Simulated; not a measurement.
CaPb₃, DFT, LDA, all-electron PAW with datasets made for the crystal, scalar-relativistic, run on 1 thread of Arm Neoverse V1 on a shared host.

The cell is COD entry 5910096, as deposited and not checked against the literature; nothing was relaxed. It is an old determination, and later ones may differ. The listed cell was then made from it by scaling, straining or moving an atom.

Command: `dft run input.yaml --threads 1 --pin off --max-ram 4096MiB --backend cpu --events-out ev --progress --plain --runs-dir out`

```yaml
crystal:
  lattice:
    - [4.8248973022, 0.0, 0.0]
    - [0.0, 4.8248973022, 0.0]
    - [0.0, 0.0, 4.8248973022]
  atoms:
    - { symbol: Ca, position: [0.0, 0.0, 0.0] }
    - { symbol: Pb, position: [0.0, 0.5, 0.5] }
    - { symbol: Pb, position: [0.5, 0.0, 0.5] }
    - { symbol: Pb, position: [0.5, 0.5, 0.0] }
kpoints:
  mp_grid: { grid: [7, 7, 7] }
scf:
  occupations: { method: fermi_dirac, width: 0.03 }
hamiltonian:
  xc: lda
  pseudopotentials: { kind: all_electron, datasets: crystal }
output:
  forces: true
  stress: true
  eigenvalues: true
  efg: { contact_densities: true }
```

(1) How large is the problem that the program sets up?

(2) Estimate the wall time and the peak memory.

(3) And the same cell and mesh by PAW with the default files, asked for forces, stress, eigenvalues, efg, on the same hardware?

Answers

(1) 20 irreducible k-points, 1045 plane waves at Γ, 32 bands.

(2) 12 s of wall time for 9 SCF iterations, with a peak of 0.49 GiB. Times on shared machines scatter by tens of per cent.

(3) 7.7 s, peak memory 0.42 GiB.
